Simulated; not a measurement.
YZn: the effect of target pressure

Crystal: YZn.

```
Y Zn
1.0
     0.00000    2.96299    2.96299
     2.96299    0.00000    2.96299
     2.96299    2.96299    0.00000
Y Zn
1 1
Direct
  0.00000 0.00000 0.00000
  0.50000 0.50000 0.50000
```

The cell comes from a database or a generator and needn't be the stable form of this composition.

Alike in all runs:

* Program: an electronic-structure code
* Task: relaxation of cell and atoms
* Functional: PBEsol
* Potentials or basis: built-in PAW
* Cutoff: 420 eV (not typed: the program's choice for these potentials)
* k mesh: 8 × 8 × 8
* Occupations: fermi-dirac, width 0.05 eV
* Spin: no spin polarisation

Each run relaxes the cell or the atoms first.

```csv
target pressure,relaxed volume (Å³/atom)
0 GPa,?
2 GPa,23.98
5 GPa,22.99
10 GPa,21.71
20 GPa,19.86
30 GPa,18.56
```

Question: What does the run with target pressure 0 GPa give?

Answer: Relaxed volume 24.76 Å³/atom.

Worked out: In Murnaghan's law V^(-B') rises as a straight line in P. The other rows fit best with B' = 3.6, V0 = 24.76 Å³/atom and B0 = 59 GPa, which gives 24.76 Å³/atom at 0 GPa, against the run's 24.76.

Caveats: the plane-wave basis is chosen anew once the cell has moved, so the energies of steps on either side of that aren't comparable; the PAW data sets come from PBE, with cores solved anew for the run's functional, which leaves a small shift of forces and pressure; the volume moved by over 15 % (some runs).

Cost: 6 timed runs behind this (PBEsol cell relaxation; inputs of 2 atoms) needed 4.5 to 7.1 s of wall time each (median 4.9 s), on 2 threads of Arm Neoverse V1. Launch command: `dft run input.yaml --threads 2 --pin off --max-ram 5632MiB --backend cpu --events-out ev --progress --plain --runs-dir out`. The hosts were shared, so the times are rough. The program was a development build.
